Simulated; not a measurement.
# BaF₂: strain and displacement

```yaml
crystal:
  lattice:
    - [0.00000, 3.10005, 3.10005]
    - [3.10005, 0.00000, 3.10005]
    - [3.10005, 3.10005, 0.00000]
  atoms:
    - { symbol: Ba, position: [0.00000, 0.00000, 0.00000] }
    - { symbol: F, position: [0.25000, 0.25000, 0.25000] }
    - { symbol: F, position: [0.75000, 0.75000, 0.75000] }
```

Atom numbers follow the list: Ba1, F2, F3.

The conventional cell has a = 6.200 Å, b = 6.200 Å, c = 6.200 Å, α = 90.00°, β = 90.00°, γ = 90.00°. Ba (atom 1) has 8 F at 2.68 Å as nearest neighbours. Around F (atom 2) lie 4 Ba at 2.68 Å.

The cell comes from COD entry 9009004, which wasn't checked; take it as a given geometry.

Spin–orbit coupling is left out, though it moves levels of the heavy atoms by tenths of an eV or more.

Theory: DFT, LDA, all-electron LAPW, scalar-relativistic.

Sampling and basis: a Γ-centred 8×8×8 k mesh, Fermi–Dirac smearing of 0.01 eV, basis error target 1 meV/atom, no spin polarisation.

The unchanged cell is at -4.56 GPa.

x, y and z are the Cartesian axes of the cell as listed; fractional coordinates follow a strain, and an engineering shear is twice the off-diagonal strain component.

Problem. With this change (equal xy, yz and zx engineering shear strains of -2 %), what becomes of the energy and stress and forces and gap?

Solution. Energy change +2 meV/atom; stress change (xx, yy, zz, yz, xz, xy) 0.10, 0.10, 0.10, 0.63, 0.63, 0.63 GPa, compression positive; change of the force on F3 (-0.040, -0.040, -0.040) eV/Å; gap on the k mesh 6.44 → 6.44 eV.

Problem. With this change (equal xy, yz and zx engineering shear strains of -1 %), what becomes of the energy and stress and forces and gap?

Solution. Energy change under 1 meV/atom; stress change (xx, yy, zz, yz, xz, xy) 0.02, 0.02, 0.02, 0.30, 0.30, 0.30 GPa, compression positive; change of the force on F3 (-0.018, -0.018, -0.018) eV/Å; gap on the k mesh 6.44 → 6.44 eV.

Problem. With this change (equal xy, yz and zx engineering shear strains of +1 %), what becomes of the energy and stress and forces and gap?

Solution. Energy change under 1 meV/atom; stress change (xx, yy, zz, yz, xz, xy) 0.02, 0.02, 0.02, -0.28, -0.28, -0.28 GPa, compression positive; change of the force on F2 (-0.015, -0.015, -0.015) eV/Å; gap on the k mesh 6.44 → 6.44 eV.

Problem. With this change (equal xy, yz and zx engineering shear strains of +2 %), what becomes of the energy and stress and forces and gap?

Solution. Energy change +2 meV/atom; stress change (xx, yy, zz, yz, xz, xy) 0.09, 0.09, 0.09, -0.54, -0.54, -0.54 GPa, compression positive; change of the force on F2 (-0.026, -0.026, -0.026) eV/Å; gap on the k mesh 6.44 → 6.44 eV.

Run times: 5 timed runs behind this (inputs of 3 atoms) took 21 to 26 s of wall time each (median 21 s), on one thread of Arm Neoverse V1 or Arm Neoverse V2. Launch command: `dft run input.yaml --threads 1 --pin off --max-ram 4096MiB --backend cpu --events-out ev --progress --plain --runs-dir out`. The hosts were shared with other jobs. The program was a development build.
